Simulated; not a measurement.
Al2Cu (Khatyrkite): equation of state with LDA

The system is Al2Cu (Khatyrkite).

```
Cu Al
1.0
    -3.03350    3.03350    2.43850
     3.03350   -3.03350    2.43850
     3.03350    3.03350   -2.43850
Cu Al
2 4
Direct
  0.25000 0.25000 0.00000
  0.75000 0.75000 0.00000
  0.34190 0.15810 0.50000
  0.84190 0.34190 0.18380
  0.65810 0.84190 0.50000
  0.15810 0.65810 0.81620
```

```yaml
Program: an electronic-structure code
Task: equation of state
Functional: LDA
Potentials_or_basis: built-in PAW
Cutoff: 420 eV
Density_cutoff: 1680 eV
k_mesh: 7 × 7 × 7
Occupations: fermi-dirac, width 0.05 eV
Spin: no spin polarisation
```

```
Equilibrium volume                        : 14.04 Å³/atom (rough: see the caveat)
Bulk modulus at fixed shape and positions : 117 GPa (rough)
```

Energy against volume, from the lowest point:
```
volume (Å³/atom)  energy (meV/atom)
          14.062               0.00
          14.361               2.50
          14.660               9.09
          14.960              19.34
          15.259              32.83
          15.558              49.20
          15.857              68.12
```

All runs of the series together: 19 s on 2 threads of Intel(R) Xeon(R) 6975P-C (Granite Rapids), on a shared host.

Caveat: the minimum lies near or beyond the end of the volumes run; the cell was scaled at fixed shape and fractional positions, which overstates the stiffness of a crystal with free parameters, most of all of layers and chains.
